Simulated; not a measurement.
# TaF3 (Pm-3m): reference runs

How does TaF3 come out in PBE? The cell is run as given and disturbed.

All numbers are computed with an electronic-structure code; they aren't measurements. Logs are shortened: lines on timing, memory, paths and dates and some standing lists are left out, and cuts for length are marked.

### Step 1. Starting point

It takes space group Pm-3m (No. 221, cubic). The conventional cell has a = 3.901 Å, b = 3.901 Å, c = 3.901 Å, α = 90.00°, β = 90.00°, γ = 90.00°. Ta (site symmetry m-3m) has 6 F at 1.95 Å as nearest neighbours. F (site symmetry 4/mmm) is surrounded by 2 Ta at 1.95 Å.

### Step 2. Single point, PBE

Contents of input.yaml:

```yaml
crystal:
  lattice:
    - [3.9012, 0.0, 0.0]
    - [0.0, 3.9012, 0.0]
    - [0.0, 0.0, 3.9012]
  atoms:
    - { symbol: Ta, position: [0.0, 0.0, 0.0] }
    - { symbol: F, position: [0.0, 0.0, 0.5] }
    - { symbol: F, position: [0.0, 0.5, 0.0] }
    - { symbol: F, position: [0.5, 0.0, 0.0] }
kpoints:
  mp_grid: { grid: [7, 7, 7] }
scf:
  occupations: { method: fermi_dirac, width: 0.05 }
hamiltonian:
  xc: pbe
  pseudopotentials: { kind: all_electron, lapw: { basis_error: 0.001 } }
output:
  forces: true
  stress: true
  eigenvalues: true
  populations: true
```

Potentials or basis: all-electron LAPW, scalar-relativistic.

Command:

```sh
$ dft run input.yaml --threads 2 --pin off --max-ram 6144MiB --backend cpu --events-out ev --progress --plain --runs-dir out
```

Log:

```text
Warning: RAYON_NUM_THREADS=2 ignored (pool sized by the plan → 2); use --threads N
Ta: projections on atomic orbitals take those of the free atom 1s2 2s2 2p6 3s2 3p6 3d10 4s2 4p6 4d10 4f14 5s2 5p6 5d3 6s2, of charge +0.00 (hamiltonian.pseudopotentials.projection_atoms)
F: projections on atomic orbitals take those of the free atom 1s2 2s2 2p5, of charge +0.00 (hamiltonian.pseudopotentials.projection_atoms)
LAPW: plane waves up to 11.512 Å⁻¹, error target 1.0e-3 eV per atom; small_component_spin mean_spin; F in spheres of 0.840 Å, 9 of its electrons in bands, Dirac shells []; Ta in spheres of 1.111 Å, 45 of its electrons in bands, Dirac shells [] (how accurate: hamiltonian.pseudopotentials.lapw.basis_error, Limitations)
Engine: dft, x86_64-unknown-linux-gnu
Pseudopotentials: kind: all_electron
Pseudopotential: Ta, LAPW, valence charge 45, lapw/all_electron/scalar/gaussian/Ta, Koelling and Harmon's equation, gaussian nucleus
Pseudopotential: F, LAPW, valence charge 9, lapw/all_electron/scalar/gaussian/F, Koelling and Harmon's equation, gaussian nucleus
Functional definition: PBE
  parameter kappa = 0.804
  parameter beta = 0.06672455060314922
  exchange = pbe_x(kappa = kappa, mu = beta*pi^2/3)
  correlation = pbe_c(beta = beta)
Crystal: 4 atoms, lattice volume = 59.374 Å³
Basis set: ecut = 504.9056775639215 eV, 1551 PW (Γ), exchange–correlation at level 2
Bands: 44, of which v1, the nominal top of the filled ones, is band 36 counted from 1 (35 counted from 0)
Symmetry: 48 space group operations
Space group: Pm-3m (ITA 221), of the structure as read, at distance tolerance 3.9e-5 Å
k-points: 20 of 343
Non-local potential: Ta, projectors of the file, none
Non-local potential: F, projectors of the file, none
Initial density: superposition of atomic densities (chi_scale 0.1, normalization cell, long waves kept (reshape's long-wave potential 0.01 eV rms))
Initial wavefunctions: plane waves of lowest kinetic energy (no species holds an atomic orbital)
Functional: x = pbe(κ = 0.804, μ = 0.2195149727645171), c = pbe(β = 0.06672455060314922)
iter 1 solved again at ethr=3.27e-3 eV; its pass at ethr=1.00e-1 eV (dr2=2.36e0 eV) is discarded
SCF iter   1: F=—  HF=-432727.298022 eV  |F-HF|=—  |Δ(HF+E_count)|=         —  Δρ=6.50e-2  dr2=2.36e0  ethr=3.27e-3  ⟨swp⟩=2.0  Hψ=5595  notcnv=0
preconditioner: auto → LDOS  [metal: Δε(μ)=0.028 eV  Ē_g=24.161 eV  σ=0.050 eV  W_gap=0.14  n_scr=26 (ndim 8)  ℏωp=32.7 eV  f_vac=0.334  D(μ)=4.52/eV (n_scr^D=56)  β→1.0]
iter 2 solved again at ethr=1.42e-4 eV; its pass at ethr=3.27e-3 eV (dr2=1.02e-1 eV) is discarded
SCF iter   2: F=—  HF=-432725.559384 eV  |F-HF|=—  |Δ(HF+E_count)|=    1.74e0  Δρ=2.33e-2  dr2=1.02e-1  ethr=1.42e-4  ⟨swp⟩=2.0  Hψ=4775  notcnv=0
SCF iter   3: F=—  HF=-432725.872151 eV  |F-HF|=—  |Δ(HF+E_count)|=   3.13e-1  Δρ=8.93e-3  dr2=4.78e-2  ethr=1.42e-4  ⟨swp⟩=3.0  Hψ=2962  notcnv=0
SCF iter   4: F=—  HF=-432725.903165 eV  |F-HF|=—  |Δ(HF+E_count)|=         —  Δρ=3.03e-3  dr2=5.59e-3  ethr=6.63e-5  ⟨swp⟩=3.0  Hψ=2711  notcnv=0
the basis was enlarged: its passes take 490.3 KiB over the memory plan, 2 of 2 planned eigensolver slots
SCF iter   5: F=—  HF=-432725.880498 eV  |F-HF|=—  |Δ(HF+E_count)|=   2.27e-2  Δρ=2.04e-3  dr2=1.78e-3  ethr=7.76e-6  ⟨swp⟩=2.9  Hψ=2557  notcnv=0
SCF iter   6: F=—  HF=-432725.882921 eV  |F-HF|=—  |Δ(HF+E_count)|=   2.42e-3  Δρ=3.06e-4  dr2=6.23e-5  ethr=2.48e-6  ⟨swp⟩=3.0  Hψ=2775  notcnv=0
SCF iter   7: F=—  HF=-432725.883010 eV  |F-HF|=—  |Δ(HF+E_count)|=   8.84e-5  Δρ=4.91e-5  dr2=2.01e-6  ethr=8.65e-8  ⟨swp⟩=3.1  Hψ=2689  notcnv=0
SCF iter   8: F=—  HF=-432725.883011 eV  |F-HF|=—  |Δ(HF+E_count)|=   1.43e-6  Δρ=1.30e-5  dr2=2.02e-7  ethr=2.79e-9  ⟨swp⟩=3.1  Hψ=2646  notcnv=0
SCF iter   9: F=-432725.883011 eV  HF=-432725.883011 eV  |F-HF|=2.35e-8  |Δ(HF+E_count)|=   1.76e-8  Δρ=5.07e-6  dr2=2.70e-8  ethr=2.81e-10  ⟨swp⟩=3.0  Hψ=2556  notcnv=0
SCF 1 converged in 9 iterations: F = -432725.883011 eV  dr2 = 2.70e-8
SCF converged after 9 iterations
Free energy (F): -432725.883011 eV
Harris-Foulkes:  -432725.883011 eV  (|F-HF|=2.35e-8)
Internal energy: -432725.849952 eV  (E = F + TS)
E sigma→0 (E₀):  -432725.866482 eV
Entropy (-TS):   -0.033059 eV (-8.265 meV/atom)
Fermi energy:    12.137682 eV
--- Per-component energies (eV) ---
  E_band       = -9756.317390
  E_kinetic    = 482111.791679
  E_xc         = -9476.721064
  E_electrostatic = -905360.920567  (all electrons and nuclei)
  E_smearing   = -0.033059  (= −TS)
  E_closure    = 0.000000  (closes the sum)
  E_atoms      = -432701.915700  (free atoms, spherical and without spin; not in F)
  Σ components = -432725.883011   (vs F -432725.883011, Δ=0.00e0)
  Basis errors (estimates in eV, not in F): energy 4.8e-4 per atom: plane waves 4.4e-4 (2.8e-4 summed), levels above the bands 5.5e-76, relativity 1.6e-7, radial functions 4.0e-5, core shells 3.3e-10; eigenvalues (radial functions only) 3.1e-6; not estimated: angular momenta, meshes, grids; target (lapw.basis_error) 1.0e-3; muffin-tin radii F 0.840 Å, Ta 1.111 Å
--- Forces (eV/Å), atoms counted from 1 ---
  atom   1  Ta    -0.00000000     0.00000000    -0.00000000
  atom   2  F      0.00000000     0.00000000     0.00000000
  atom   3  F      0.00000000     0.00000000     0.00000000
  atom   4  F      0.00000000    -0.00000000     0.00000000
  max |Σ_I F_I| component: 1.97e-29 eV/Å
--- Stress (GPa, compression-positive) ---
       25.691259       0.000000       0.000000
        0.000000      25.691259       0.000000
        0.000000       0.000000      25.691259
  P = ⅓ Tr σ = 25.6913 GPa (256.913 kbar)
--- Band table (eV; the first three rows and the last of 20) ---
  k-point 0: bands = ["-647.7020", "-647.7020", "-647.7020", "-524.6666", "-385.1885", "-385.1885", "-385.1885", "-206.7817", "-206.7817", "-206.7221", "-206.7221", "-206.7221", "-58.0331", "-24.8961", "-24.8961", "-24.8961", "-16.9692", "-16.6636", "-16.6636", "-9.7440", "-9.7440", "-9.7440", "-9.6656", "-9.6656", "-9.6656", "-9.6069", "1.9578", "1.9578", "1.9578", "2.8710", "2.8710", "2.8710", "2.9433", "2.9433", "2.9433", "10.9052", "10.9052", "10.9052", "11.6289", "14.7709", "14.7709", "20.7425", "20.7425", "21.1224"]
  k-point 1: bands = ["-647.7020", "-647.7020", "-647.7020", "-524.6666", "-385.1885", "-385.1885", "-385.1885", "-206.7817", "-206.7817", "-206.7221", "-206.7221", "-206.7221", "-58.0328", "-24.9733", "-24.8950", "-24.8950", "-16.9127", "-16.6623", "-16.5021", "-9.7434", "-9.7434", "-9.7294", "-9.6657", "-9.6647", "-9.6647", "-9.6070", "1.5896", "1.9652", "1.9652", "2.6292", "2.7573", "2.7573", "2.8451", "2.9262", "2.9262", "10.9214", "11.2041", "11.2041", "11.9367", "14.7957", "15.3034", "19.2998", "20.9148", "21.1504"]
  k-point 2: bands = ["-647.7020", "-647.7020", "-647.7020", "-524.6666", "-385.1885", "-385.1885", "-385.1885", "-206.7817", "-206.7817", "-206.7221", "-206.7221", "-206.7221", "-58.0321", "-25.1373", "-24.8924", "-24.8924", "-16.8726", "-16.6596", "-16.0447", "-9.7421", "-9.7421", "-9.6899", "-9.6660", "-9.6625", "-9.6625", "-9.6071", "0.4957", "1.9904", "1.9904", "2.3350", "2.4777", "2.4777", "2.7873", "2.9253", "2.9253", "10.9583", "11.8773", "11.8773", "12.7224", "14.8492", "15.9128", "18.1912", "21.3397", "21.7081"]
  k-point 19: bands = ["-647.7020", "-647.7020", "-647.7020", "-524.6666", "-385.1885", "-385.1885", "-385.1885", "-206.7817", "-206.7817", "-206.7221", "-206.7221", "-206.7221", "-58.0284", "-25.2483", "-25.2478", "-25.2478", "-15.6467", "-15.6303", "-15.6303", "-9.6564", "-9.6564", "-9.6564", "-9.6414", "-9.6408", "-9.6408", "-9.6079", "-0.3895", "-0.3895", "-0.3501", "0.8262", "0.8457", "0.8457", "3.4665", "3.4665", "3.4838", "13.7281", "13.7726", "13.7726", "15.9353", "18.4719", "19.0971", "19.0971", "19.6298", "19.6298"]
--- Löwdin populations: 4 sites ---
  site symbol       q [e]
     0     Ta     71.8243
     1      F      9.3597
     2      F      9.3597
     3      F      9.3597
  spilling = 0.000968 (of n_electrons = 100.000000)
```

populations.tsv:

```text
# site	symbol	l	j	q
# orbitals = lowdin
# n_electrons = 100.000000
# spilling = 0.000968
# projection_atom_Ta: 1s2 2s2 2p6 3s2 3p6 3d10 4s2 4p6 4d10 4f14 5s2 5p6 5d3 6s2
# projection_atom_F: 1s2 2s2 2p5
0	Ta	0_1S	-	2.000000
0	Ta	0_2S	-	1.999995
0	Ta	0_3S	-	1.999936
0	Ta	0_4S	-	1.999320
0	Ta	0_5S	-	1.985566
0	Ta	0_6S	-	0.378259
0	Ta	1_2P	-	6.000000
0	Ta	1_3P	-	5.999999
0	Ta	1_4P	-	5.999941
0	Ta	1_5P	-	5.990093
0	Ta	2_3D	-	10.000000
0	Ta	2_4D	-	9.999957
0	Ta	2_5D	-	3.471922
0	Ta	3_4F	-	13.999267
1	F	0_1S	-	1.998502
1	F	0_2S	-	1.826528
1	F	1_2P	-	5.534621
2	F	0_1S	-	1.998502
2	F	0_2S	-	1.826528
2	F	1_2P	-	5.534621
3	F	0_1S	-	1.998502
3	F	0_2S	-	1.826528
3	F	1_2P	-	5.534621
```

It took 25 s on 2 threads of Intel Xeon Platinum 8375C at 2.90GHz (Ice Lake), shared host; peak memory 0.55 GiB.

What came out:

```yaml
Free_energy: -432725.8830 eV
Pressure: 25.7 GPa
Band_gap_on_the_k_mesh: none (metal or under the smearing width)
Loewdin_charges: Ta +1.18; F -0.36 e
```

Caveat: so large a pressure means that the cell lies far from this level's equilibrium, or that cutoff or potentials fall short. The run has no spin-orbit coupling, so splittings on Ta are missing.

### Step 3. Single point, PBE (atoms moved at random, drawn with an rms of 0.05 Å)

input.yaml, as its differences from that of step 2:

```diff
@@ -6,6 +6,6 @@
   atoms:
-    - { symbol: Ta, position: [0.0, 0.0, 0.0] }
-    - { symbol: F, position: [0.0, 0.0, 0.5] }
-    - { symbol: F, position: [0.0, 0.5, 0.0] }
-    - { symbol: F, position: [0.5, 0.0, 0.0] }
+    - { symbol: Ta, position: [-0.0116, -0.007134, -0.001479] }
+    - { symbol: F, position: [-0.001847, -0.010836, 0.506365] }
+    - { symbol: F, position: [-0.003934, 0.506745, 0.009098] }
+    - { symbol: F, position: [0.491415, -0.015171, 0.00771] }
 kpoints:
```

Potentials or basis: all-electron LAPW, scalar-relativistic.

Command:

```sh
$ dft run input.yaml --threads 2 --pin off --max-ram 6144MiB --backend cpu --events-out ev --progress --plain --runs-dir out
```

Log:

```text
Warning: RAYON_NUM_THREADS=2 ignored (pool sized by the plan → 2); use --threads N
Ta: projections on atomic orbitals take those of the free atom 1s2 2s2 2p6 3s2 3p6 3d10 4s2 4p6 4d10 4f14 5s2 5p6 5d3 6s2, of charge +0.00 (hamiltonian.pseudopotentials.projection_atoms)
F: projections on atomic orbitals take those of the free atom 1s2 2s2 2p5, of charge +0.00 (hamiltonian.pseudopotentials.projection_atoms)
LAPW: plane waves up to 11.882 Å⁻¹, error target 1.0e-3 eV per atom; small_component_spin mean_spin; F in spheres of 0.814 Å, 9 of its electrons in bands, Dirac shells []; Ta in spheres of 1.083 Å, 45 of its electrons in bands, Dirac shells [] (how accurate: hamiltonian.pseudopotentials.lapw.basis_error, Limitations)
Engine: dft, x86_64-unknown-linux-gnu
Pseudopotentials: kind: all_electron
Pseudopotential: Ta, LAPW, valence charge 45, lapw/all_electron/scalar/gaussian/Ta, Koelling and Harmon's equation, gaussian nucleus
Pseudopotential: F, LAPW, valence charge 9, lapw/all_electron/scalar/gaussian/F, Koelling and Harmon's equation, gaussian nucleus
Functional definition: PBE
  parameter kappa = 0.804
  parameter beta = 0.06672455060314922
  exchange = pbe_x(kappa = kappa, mu = beta*pi^2/3)
  correlation = pbe_c(beta = beta)
Crystal: 4 atoms, lattice volume = 59.374 Å³
Basis set: ecut = 537.9251231805939 eV, 1743 PW (Γ), exchange–correlation at level 2
Bands: 44, of which v1, the nominal top of the filled ones, is band 36 counted from 1 (35 counted from 0)
Symmetry: 1 space group operations
Space group: P1 (ITA 1), of the structure as read, at distance tolerance 3.9e-5 Å
k-points: 172 of 343 (time reversal used)
Non-local potential: Ta, projectors of the file, none
Non-local potential: F, projectors of the file, none
Initial density: superposition of atomic densities (chi_scale 0.1, normalization cell, long waves kept (reshape's long-wave potential 0.01 eV rms))
Initial wavefunctions: plane waves of lowest kinetic energy (no species holds an atomic orbital)
[... 18 lines left out ...]
Internal energy: -432725.768717 eV  (E = F + TS)
E sigma→0 (E₀):  -432725.785192 eV
Entropy (-TS):   -0.032950 eV (-8.238 meV/atom)
Fermi energy:    12.138854 eV
--- Per-component energies (eV) ---
  E_band       = -9756.623001
  E_kinetic    = 482112.317840
  E_xc         = -9476.765218
  E_electrostatic = -905361.321339  (all electrons and nuclei)
  E_smearing   = -0.032950  (= −TS)
  E_closure    = 0.000000  (closes the sum)
  E_atoms      = -432701.915700  (free atoms, spherical and without spin; not in F)
  Σ components = -432725.801667   (vs F -432725.801667, Δ=0.00e0)
  Basis errors (estimates in eV, not in F): energy 4.9e-4 per atom: plane waves 4.5e-4 (2.8e-4 summed), levels above the bands 7.0e-76, relativity 1.4e-7, radial functions 3.8e-5, core shells 2.8e-10; eigenvalues (radial functions only) 2.9e-6; not estimated: angular momenta, meshes, grids; target (lapw.basis_error) 1.0e-3; muffin-tin radii F 0.814 Å, Ta 1.083 Å
--- Forces (eV/Å), atoms counted from 1 ---
  atom   1  Ta     0.58778314     1.79021292     1.27280529
  atom   2  F     -0.10780567     0.06612667    -1.06557670
  atom   3  F     -0.08610809    -1.96582395    -0.10804716
  atom   4  F     -0.39385416     0.10946781    -0.09917115
  max |Σ_I F_I| component: 1.66e-5 eV/Å
--- Stress (GPa, compression-positive) ---
       25.771235      -0.061938      -0.202664
       -0.061938      26.825669      -0.141527
       -0.202664      -0.141527      26.071479
  P = ⅓ Tr σ = 26.2228 GPa (262.228 kbar)
--- Band table (eV; the first three rows and the last of 172) ---
  k-point 0: bands = ["-647.7131", "-647.7054", "-647.6914", "-524.6696", "-385.1929", "-385.1916", "-385.1903", "-206.7853", "-206.7838", "-206.7266", "-206.7254", "-206.7241", "-58.0397", "-24.9321", "-24.9124", "-24.8980", "-16.9665", "-16.6630", "-16.6544", "-9.7476", "-9.7472", "-9.7461", "-9.6704", "-9.6690", "-9.6685", "-9.6108", "1.9374", "1.9454", "1.9553", "2.8483", "2.8575", "2.8658", "2.9236", "2.9303", "2.9384", "10.9206", "10.9294", "10.9439", "11.6158", "14.7764", "14.7776", "20.7179", "20.7383", "21.0204"]
  k-point 1: bands = ["-647.7131", "-647.7054", "-647.6914", "-524.6696", "-385.1929", "-385.1916", "-385.1903", "-206.7853", "-206.7838", "-206.7266", "-206.7254", "-206.7241", "-58.0394", "-24.9900", "-24.9292", "-24.8977", "-16.9077", "-16.6571", "-16.5009", "-9.7466", "-9.7456", "-9.7331", "-9.6701", "-9.6680", "-9.6679", "-9.6108", "1.5713", "1.9491", "1.9604", "2.6000", "2.7387", "2.7468", "2.8493", "2.9179", "2.9239", "10.9450", "11.2213", "11.2263", "11.9261", "14.8022", "15.3066", "19.2937", "20.9042", "21.1123"]
  k-point 2: bands = ["-647.7131", "-647.7054", "-647.6914", "-524.6696", "-385.1929", "-385.1916", "-385.1903", "-206.7853", "-206.7838", "-206.7266", "-206.7254", "-206.7241", "-58.0387", "-25.1527", "-24.9270", "-24.8953", "-16.8658", "-16.6542", "-16.0475", "-9.7453", "-9.7444", "-9.6941", "-9.6700", "-9.6661", "-9.6658", "-9.6109", "0.4870", "1.9644", "1.9725", "2.2985", "2.4692", "2.4939", "2.7920", "2.9170", "2.9239", "10.9826", "11.8776", "11.8881", "12.7194", "14.8564", "15.9061", "18.1950", "21.3298", "21.6512"]
  k-point 171: bands = ["-647.7131", "-647.7054", "-647.6914", "-524.6696", "-385.1929", "-385.1916", "-385.1903", "-206.7853", "-206.7838", "-206.7266", "-206.7254", "-206.7241", "-58.0376", "-25.2598", "-25.0016", "-24.9802", "-16.6263", "-16.4583", "-15.6384", "-9.7319", "-9.7276", "-9.6679", "-9.6646", "-9.6628", "-9.6498", "-9.6112", "-0.3885", "1.4756", "1.5961", "1.7190", "1.8120", "2.3505", "2.7851", "2.8807", "3.0398", "11.5815", "12.6275", "12.6806", "14.3516", "15.6314", "15.7718", "18.5114", "20.7575", "20.9449"]
--- Löwdin populations: 4 sites ---
  site symbol       q [e]
     0     Ta     71.8248
     1      F      9.3590
     2      F      9.3570
     3      F      9.3603
  spilling = 0.000989 (of n_electrons = 100.000000)
```

populations.tsv:

```text
# site	symbol	l	j	q
# orbitals = lowdin
# n_electrons = 100.000000
# spilling = 0.000989
# projection_atom_Ta: 1s2 2s2 2p6 3s2 3p6 3d10 4s2 4p6 4d10 4f14 5s2 5p6 5d3 6s2
# projection_atom_F: 1s2 2s2 2p5
0	Ta	0_1S	-	2.000000
0	Ta	0_2S	-	1.999995
0	Ta	0_3S	-	1.999936
0	Ta	0_4S	-	1.999320
0	Ta	0_5S	-	1.985555
0	Ta	0_6S	-	0.380723
0	Ta	1_2P	-	6.000000
0	Ta	1_3P	-	5.999999
0	Ta	1_4P	-	5.999939
0	Ta	1_5P	-	5.989735
0	Ta	2_3D	-	10.000000
0	Ta	2_4D	-	9.999956
0	Ta	2_5D	-	3.470376
0	Ta	3_4F	-	13.999226
1	F	0_1S	-	1.998500
1	F	0_2S	-	1.826691
1	F	1_2P	-	5.533851
2	F	0_1S	-	1.998491
2	F	0_2S	-	1.826360
2	F	1_2P	-	5.532103
3	F	0_1S	-	1.998506
3	F	0_2S	-	1.826936
3	F	1_2P	-	5.534854
```

Wall time 4.4 min (2 threads of Intel Xeon Platinum 8375C at 2.90GHz (Ice Lake), shared host); peak memory 1.5 GiB.

Results:

| Quantity | Value |
| --- | --- |
| Free energy | -432725.8017 eV |
| Pressure | 26.2 GPa |
| Largest force | 2.274 eV/Å |
| Band gap on the k mesh | none (metal or under the smearing width) |
| Loewdin charges | Ta +1.18; F -0.36 e |

Forces on the atoms (eV/Å):
```
Ta   0.588  1.790  1.273
F   -0.108  0.066 -1.066
F   -0.086 -1.966 -0.108
F   -0.394  0.109 -0.099
```

Levels at points of the mesh, in eV from the Fermi level:
```tsv
k point	band 33	band 34	band 35	band 36	band 37	band 38	band 39	band 40
(0.00, 0.00, 0.00)	-9.22	-9.21	-9.20	-1.22	-1.21	-1.19	-0.52	2.64
```
